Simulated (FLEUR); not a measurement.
# MnAu2 (I4/mmm) in FLEUR: a series of runs, part 2 of 2

FLEUR MaX-R8.1 (later development tree).

## 5. Equation of state, r2SCAN, collinear spin, ferromagnetic start, 16.20 Å³/atom

Changes to inp.xml since step 4:

```diff
@@ -27,3 +27,3 @@
       <xi:include xmlns:xi="http://www.w3.org/2001/XInclude" href="sym.xml"> </xi:include>
-      <bulkLattice scale="0.9864848297">
+      <bulkLattice scale="1.0000000000">
          <bravaisMatrix>
```

The run is started by

```console
> inpgen -f crystal.txt -profile fastHighL
> # inp.xml edited to the form shown
> fleur_MPI
```

Wall time 18 min (1 thread of Intel Xeon Platinum 8259CL at 2.50GHz (Skylake/Cascade Lake), shared host); peak memory 0.23 GiB.

Results (log left out):

```yaml
Free_energy: -1068077.6402 eV
Band_gap_on_the_k_mesh: none (metal or under the smearing width)
Net_moment: 4.17 μB per cell
Site_moments: Au +0.07; Mn +4.11 μB
Valence_electrons_inside_the_program's_atomic_spheres: Au 16.45; Mn 13.68 (radii Au 2.19, Mn 2.4 bohr)
```

Caveat: the meta-GGA is that of a development version, with a GGA for the radial functions and cores and without core tails.

## 6. Equation of state, r2SCAN, collinear spin, ferromagnetic start, 16.84 Å³/atom (volume scaled by 1.04)

Changes to inp.xml since step 5:

```diff
@@ -27,3 +27,3 @@
       <xi:include xmlns:xi="http://www.w3.org/2001/XInclude" href="sym.xml"> </xi:include>
-      <bulkLattice scale="1.0000000000">
+      <bulkLattice scale="1.0131594038">
          <bravaisMatrix>
```

Potentials or basis: all-electron, FLAPW.

The run is started by

```console
> inpgen -f crystal.txt -profile fastHighL
> # inp.xml edited to the form shown
> fleur_MPI
```

It took 20 min on 1 thread of Intel Xeon Platinum 8259CL at 2.50GHz (Skylake/Cascade Lake), shared host; peak memory 0.23 GiB.

The run converged. Its results:

```
Free energy                                           : -1068077.6980 eV
Band gap on the k mesh                                : none (metal or under the smearing width)
Net moment                                            : 4.22 μB per cell
Site moments                                          : Au +0.06; Mn +4.16 μB
Valence electrons inside the program's atomic spheres : Au 16.43; Mn 13.61 (radii Au 2.19, Mn 2.4 bohr)
```

Caveat: the meta-GGA is that of a development version, with a GGA for the radial functions and cores and without core tails.
